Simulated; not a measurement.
This script for a phonon calculation by linear response of CsH, space group Pm-3m with the program through its Python package holds a mistake.

Input file `csh.extxyz`:
```text
2
Lattice="3.81840854 0.0 0.0 0.0 3.81840854 0.0 0.0 0.0 3.81840854" Properties=species:S:1:pos:R:3 pbc="T T T"
Cs    0.00000000    0.00000000    0.00000000
H     1.90920427    1.90920427    1.90920427
```

`csh.py`:
```python
"""DFPT phonons of CsH."""

from pathlib import Path
import logging
import sys

import dft as az
import numpy as np

logging.basicConfig(stream=sys.stdout, format="%(name)s: %(message)s")
log = logging.getLogger("dft_job")
log.setLevel(logging.INFO)

cell = az.Crystal.from_extxyz("csh.extxyz")

base = cell
base = base.basis(35 * az.Ry)
base = base.occupations(az.OccupationsMethod.FIXED)
base = base.functional(az.Functional.LDA)
base = base.kpoints(6, 6, 6)
base = base.phonons("dfpt")
result = base.run(threads=1, pin="off", runs_dir="runs")
ph = result.phonons

print("Gamma modes (1/cm):", " ".join(f"{w:.1f}" for w in ph.gamma_omega_inv_cm))
print("in meV:", " ".join(f"{w * 0.1239842:.2f}" for w in ph.gamma_omega_inv_cm))
```

```console
$ python csh.py
Traceback (most recent call last):
  File "csh.py", line 17, in <module>
    base = base.basis(35 * az.Ry)
           ^^^^^^^^^^
AttributeError: 'Crystal' object has no attribute 'basis'
```

Find the fault and give the corrected script.

The fault: settings are called on the crystal, without .calculation(). Mended:

Script `csh.py`:
```python
"""DFPT phonons of CsH."""

from pathlib import Path
import logging
import sys

import dft as az
import numpy as np

logging.basicConfig(stream=sys.stdout, format="%(name)s: %(message)s")
log = logging.getLogger("dft_job")
log.setLevel(logging.INFO)

cell = az.Crystal.from_extxyz("csh.extxyz")

base = cell.calculation()
base = base.basis(35 * az.Ry)
base = base.occupations(az.OccupationsMethod.FIXED)
base = base.functional(az.Functional.LDA)
base = base.kpoints(6, 6, 6)
base = base.phonons("dfpt")
result = base.run(threads=1, pin="off", runs_dir="runs")
ph = result.phonons

print("Gamma modes (1/cm):", " ".join(f"{w:.1f}" for w in ph.gamma_omega_inv_cm))
print("in meV:", " ".join(f"{w * 0.1239842:.2f}" for w in ph.gamma_omega_inv_cm))
```

The mended script runs so:

```console
$ python csh.py
Gamma modes (1/cm): 0.0 0.0 0.0 280.2 280.2 280.2
in meV: 0.00 0.00 0.00 34.74 34.74 34.74
```

Notes:
- The cell isn't relaxed first, so the values belong to this volume.
- No non-analytic term is added, so at the zone centre the longitudinal optical modes of a polar crystal aren't split off.
- The structure comes from a database of computed cells and needn't be a stable or known phase.
- The structure is taken as given; imaginary modes can come from an unrelaxed or unstable start.
- Run time: 7 s on 1 thread of Arm Neoverse V1 (shared host), peak memory 0.45 GiB.

(Lines on the test bed's own set-up are left out of the output.)
